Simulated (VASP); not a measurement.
KSbF6:

```
K Sb F
1.0
     5.18848    0.00000    0.00000
     0.00000    5.18848    0.00000
     0.00000    0.00000    9.70643
K Sb F
2 2 12
Direct
  0.50000 0.50000 0.75000
  0.50000 0.50000 0.25000
  0.00000 0.00000 0.00000
  0.00000 0.00000 0.50000
  0.81702 0.18298 0.13714
  0.81702 0.81702 0.36286
  0.25932 0.74068 0.50000
  0.18298 0.18298 0.36286
  0.18298 0.81702 0.86286
  0.81702 0.81702 0.63714
  0.25932 0.25932 0.00000
  0.74068 0.25932 0.50000
  0.18298 0.18298 0.63714
  0.18298 0.81702 0.13714
  0.81702 0.18298 0.86286
  0.74068 0.74068 0.00000
```

The cell comes from a database or a generator and needn't be the stable form of this composition.

Base run:

```yaml
Program: VASP 6.6.1
Functional: r2SCAN
Potentials_or_basis: VASP PAW PBE potentials, release 64 (K_sv, Sb, F)
Cutoff: 520 eV
k_mesh: 5 × 5 × 3
Occupations: fermi-dirac, width 0.02 eV
Spin: no spin polarisation
```

Its results: band gap on the k mesh 6.10 eV, direct; pressure 0.2 GPa; largest force 0.015 eV/Å.

The run is repeated on the same cell with these changes: functional from r2SCAN to PBE; further incar settings from LREAL = Auto; ALGO = Normal; EDIFF = 1e-08; NBANDS = 70 to LREAL = Auto; ALGO = Fast; EDIFF = 1e-08; NBANDS = 70. What comes out?

Band gap on the k mesh 5.29 eV, direct; pressure 4.5 GPa; largest force 0.595 eV/Å.

Caveats: spin-orbit coupling is left out, which moves the levels of the heavy elements; an odd mesh through Γ misses points on the zone boundary, where band edges often lie; the PAW data sets were made with another functional, which shifts forces and pressure a little (some runs).

Of two timed runs behind this (inputs of 16 atoms), the shorter took 5.6 min of wall time and the longer 11 min, on one MPI rank of Intel Xeon Platinum 8559C (Emerald Rapids). Launch command: `mpirun -np 1 vasp_std > vasp.out`. The hosts were shared, so the times are rough.
